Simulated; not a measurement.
# C started on a P site next to a P vacancy in wurtzite AlP, 15 atoms, charge 0

A calculation with the program (PAW, plane waves); the settings stand in the input.

The input as it was run:

```yaml
crystal:
  lattice:
    - [7.723336, 0.000000, 0.000000]
    - [0.000000, 6.688606, 0.000000]
    - [0.000000, 0.000000, 6.337990]
  atoms:
    - { symbol: Al, position: [0.025860, 0.337126, 0.978587], spin: 0.286 }
    - { symbol: Al, position: [0.505232, 0.353793, 0.017783], spin: 0.286 }
    - { symbol: Al, position: [0.237721, 0.847306, 0.017597] }
    - { symbol: Al, position: [0.752675, 0.844421, 0.017427] }
    - { symbol: Al, position: [0.263495, 0.184214, 0.478669], spin: 0.286 }
    - { symbol: Al, position: [0.004963, 0.645830, 0.474247], spin: 0.286 }
    - { symbol: Al, position: [0.727702, 0.156460, 0.514060], spin: 0.286 }
    - { symbol: Al, position: [0.488851, 0.660962, 0.500160], spin: 0.286 }
    - { symbol: C, position: [0.472865, 0.334622, 0.367924], spin: 0.286 }
    - { symbol: P, position: [0.258372, 0.818010, 0.386654] }
    - { symbol: P, position: [0.755548, 0.828200, 0.340863] }
    - { symbol: P, position: [0.266389, 0.177912, 0.896379] }
    - { symbol: P, position: [0.972408, 0.690951, 0.887187] }
    - { symbol: P, position: [0.727954, 0.146344, 0.898758] }
    - { symbol: P, position: [0.499621, 0.651756, 0.868712] }
kpoints:
  mp_grid: { grid: [2, 2, 2], shift: [0.5, 0.5, 0.5] }
basis: { ecutrho_ratio: 1 }
hamiltonian:
  xc: pbesol
  dispersion: rvv10
magnetization:
  spin_polarized: true
scf:
  occupations: { method: fermi_dirac, width: 0.01 }
  max_iter: 70
output:
  forces: true
  eigenvalues: true
  stress: true
```

Launch command:

```sh
dft run in.yaml --threads 7 --pin off --max-ram 13300MiB --runs-dir r --events-out ev --progress --plain
```

The output:

```
Error: inconsistent input (hamiltonian.dispersion, hamiltonian.xc): `dispersion: rvv10` has no transferable b for PBE exchange — Sabatini et al. (2013) fitted b=6.3 to rPW86, and the PBE refits of Peng & Perdew (2017) are task-dependent (b=6.6 S22 / b=10.0 layered). Use `xc: {exchange: rpw86, correlation: pbe}` for the original rVV10 or `xc: r2scan` for the r²SCAN+rVV10 pairing
```

The program refused the input.
